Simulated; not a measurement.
Input of a run:

Contents of input.yaml:

```yaml
crystal:
  lattice:
    - [1.9998985427, 1.154641962, 3.1223286876]
    - [-1.9998985427, 1.154641962, 3.1223286876]
    - [0.0, -2.309283924, 3.1223286876]
  atoms:
    - { symbol: Bi, position: [0.007272, 0.007272, 0.007272] }
    - { symbol: O, position: [0.267728, 0.267728, 0.267728] }
kpoints:
  mp_grid: { grid: [8, 8, 8] }
scf:
  occupations: { method: fermi_dirac, width: 0.05 }
hamiltonian:
  xc: pbe
  pseudopotentials: { kind: all_electron, datasets: crystal }
output:
  forces: true
  stress: true
  eigenvalues: true
  dos: { projected: false, de: 0.2, e_range: [-10, 10] }
```

Potentials or basis: all-electron PAW datasets made for the crystal.

The run is started by

```sh
$ dft run input.yaml --threads 1 --pin off --max-ram 3072MiB --backend cpu --events-out ev --progress --plain --runs-dir out
```

(1) Estimate the largest force.

(2) What does it give for the pressure?

(3) Estimate the band gap on the k mesh.

## Answers

(1) 0.014 eV/Å.

(2) 0.4 GPa.

(3) none (metal or under the smearing width).

Caveat: the program warned that the printed levels may be off, so bands, gaps and densities of states are rough; spin-orbit coupling is left out, which moves the levels of the heavy elements; an odd number of electrons without spin polarisation forces a metal; a magnetic or distorted state may lie lower.

The run behind this (2 atoms in its input) took 18 s on one thread of AMD EPYC 7R13 (Zen 3), with a peak memory of 0.64 GiB. The host was shared with other jobs. The program was a development build.
